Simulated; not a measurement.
# BeS: the cell at several levels of theory

How does the equilibrium cell of the known phase of BeS (F-43m) with 2 atoms a cell depend on the functional? It is relaxed with PBE, r2SCAN, PBEsol, LDA and HSE06.

The COD entry's cell or inner coordinates are ideal or old and differ from later refinements, so a difference from it is no clean test against experiment.

The runs shown are made with an electronic-structure code. PAW datasets, plane waves, zero pressure. Calculated at 0 K for a non-magnetic cell.

### Step 1. The cell

Space group F-43m (No. 216), cubic; conventional cell a = 4.850 Å, 14.26 Å³ an atom. Be has 4 S at 2.10 Å; S has 4 Be at 2.10 Å.

Coordinates:

Space group F-43m (No. 216). a = 4.850 Å, b = 4.850 Å, c = 4.850 Å, α = 90.00°, β = 90.00°, γ = 90.00°
```json
{"atom": "Be", "site": "4a", "symmetry": "-43m", "x": "0.0000", "y": "0.0000", "z": "0.0000"}
{"atom": "S", "site": "4d", "symmetry": "-43m", "x": "0.2500", "y": "0.2500", "z": "0.7500"}
```

### Step 2. Relaxation with PBE

Input file input.yaml:

```yaml
crystal:
  lattice:
    - [0.0, 2.425, 2.425]
    - [2.425, 0.0, 2.425]
    - [2.425, 2.425, 0.0]
  atoms:
    - { symbol: Be, position: [0.0, 0.0, 0.0] }
    - { symbol: S, position: [0.25, 0.25, 0.25] }
kpoints:
  mp_grid: { grid: [8, 8, 8] }
hamiltonian:
  xc: pbe
scf:
  occupations: { method: fermi_dirac, width: 0.02 }
relax:
  f_tol: 0.005
  cell: {}
output:
  write_density: true
  write_potential: true
  elf: true
  volumetric_format: npy
```

Launch:

```sh
dft run input.yaml --threads 1 --pin off --max-ram 2304MiB --backend cpu --events-out ev --progress --plain --runs-dir out
```

Further steps of the session: Relaxation with r2SCAN; Relaxing with PBEsol; LDA: cell and atoms; Relaxing with HSE06.

**Question.** What will these runs give? Wanted: for each run, a; volume; space group; SCF geometries.

**Answer**, as computed:

| level | a (Å) | volume (Å³/atom) | space group | SCF geometries |
| --- | --- | --- | --- | --- |
| PBE | 4.876 | 14.490 | F-43m | 4 |
| r2SCAN | 4.869 | 14.425 | F-43m | 4 |
| PBEsol | 4.838 | 14.151 | F-43m | 4 |
| LDA | 4.796 | 13.793 | F-43m | 5 |
| HSE06 | 4.853 | 14.290 | F-43m | 4 |

**Reading.** The first relaxation changed the volume by +1.6 % from the start. The volume runs from LDA (least) to PBE (most), a spread of 5.0 %, or 1.7 % in length if all axes shared it alike. A measured a is 4.865 Å (300 K; a printed reference work, data compilation); the misses are PBE +0.2 %, r2SCAN +0.1 %, PBEsol -0.6 %, LDA -1.4 %, HSE06 -0.2 %. The calculation is for a static lattice, without the thermal expansion and zero-point motion that a deposited cell holds. The meshes differ: PBE 8×8×8, r2SCAN 8×8×8, PBEsol 8×8×8, LDA 8×8×8, HSE06 6×6×6.

**Sources of the measured values.**

From a printed reference work, data compilation, for a bulk crystal of BeS at 300 K: lattice constant a 4.865 Å.

Wall-clock times with 2 atoms in the input: PBEsol relaxation, 2.7 s; PBE relaxation, 3 s; LDA relaxation, 3.1 s; r2SCAN relaxation, 6.5 s; HSE06 relaxation, 44 s. They ran on one thread of Intel Xeon Platinum 8375C (Ice Lake). The times give a sense of scale, and aren't a controlled comparison. The hosts were shared with other jobs. The program was a development build.
